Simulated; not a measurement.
input.yaml

```yaml
crystal:
  lattice:
    - [0.0, 3.1250208462, 3.1250208462]
    - [3.1250208462, 0.0, 3.1250208462]
    - [3.1250208462, 3.1250208462, 0.0]
  atoms:
    - { symbol: Sc, position: [0.5, 0.5, 0.5] }
    - { symbol: Bi, position: [0.0, 0.0, 0.0] }
basis:
  ecutwfc: 420
kpoints:
  mp_grid: { grid: [12, 12, 12] }
hamiltonian:
  xc: lda
scf:
  occupations: { method: gaussian, width: 0.1 }
output:
  forces: true
  stress: true
  eigenvalues: true
```

Command:
```bash
dft run input.yaml --threads 1 --pin off --max-ram 1331MiB --backend cpu --events-out ev --progress --plain --runs-dir out
```

All numbers below come from DFT LDA, scalar-relativistic, plane waves, PAW.

Abridged output (final results; tables in files aren't shown):

```
SCF 1 converged in 6 iterations: F = -14176.106121 eV  dr2 = 1.57e-8
SCF converged after 6 iterations
Free energy (F): -14176.106121 eV
Harris-Foulkes:  -14176.106121 eV  (|F-HF|=5.67e-9)
Internal energy: -14176.104557 eV  (E = F + TS)
E sigma→0 (E₀):  -14176.105339 eV
Entropy (-TS):   -0.001563 eV (-0.782 meV/atom)
Fermi energy:    9.023880 eV
--- Per-component energies (eV) ---
  E_band       = -290.827770
  E_kinetic    = 562.627288
  E_local      = -2435.747653  (includes V_loc(G=0)·N_el)
  E_nonlocal   = 647.423539
  E_hartree    = 806.433851
  E_xc         = -252.114793
  E_vxc        = -271.434921  (∫ρ·V_xc dr)
  E_paw        = -11263.334246  (= ΣΔE_a)
  E_vpaw       = -406.563442  (= ΣTr[D̂ρ^β])
  E_aug_tail   = -0.000530  (compensation charges beyond the density's cutoff)
  E_ewald      = -2241.692052
  E_core_change = 0.300038  (= ΣΔE_core)
  E_smearing   = -0.001563  (= −TS)
--- Forces (eV/Å), atoms counted from 1 ---
  atom   1  Sc     0.00000000     0.00000000     0.00000000
  atom   2  Bi     0.00000000     0.00000000     0.00000000
--- Stress (GPa, compression-positive) ---
       -8.738229       0.000000       0.000000
        0.000000      -8.738229       0.000000
        0.000000       0.000000      -8.738229
  P = ⅓ Tr σ = -8.7382 GPa (-87.382 kbar)
--- Band table (eV; the first three rows and the last of 72) ---
  k-point 0: bands = ["-40.9781", "-19.8473", "-19.8473", "-19.8473", "-12.9517", "-12.9517", "-12.9097", "-12.9097", "-12.9097", "-2.2171", "9.6120", "9.6120", "9.6120", "9.9044", "9.9044", "9.9878", "9.9878"]
  k-point 1: bands = ["-40.9781", "-19.8485", "-19.8477", "-19.8477", "-12.9508", "-12.9508", "-12.9094", "-12.9090", "-12.9090", "-2.1651", "8.8913", "9.2390", "9.2390", "9.7061", "9.7061", "9.9225", "10.6477"]
  k-point 2: bands = ["-40.9779", "-19.8520", "-19.8488", "-19.8488", "-12.9482", "-12.9482", "-12.9084", "-12.9071", "-12.9071", "-2.0162", "7.7047", "8.6666", "8.6666", "9.8061", "9.8061", "9.9491", "11.3711"]
  k-point 71: bands = ["-40.9770", "-19.8579", "-19.8579", "-19.8568", "-12.9520", "-12.9382", "-12.9033", "-12.9033", "-12.8911", "-1.1208", "6.4672", "6.4672", "6.8658", "10.3074", "10.3074", "10.4948", "10.6087"]
```

The calculation finished and met its thresholds.

Spin–orbit coupling is left out, which can shift energies with elements as heavy as these.

Run time: the LDA single point behind this (2 atoms in its input) needed 3.7 s (wall time) on one thread (processor not recorded). The program was a development build.
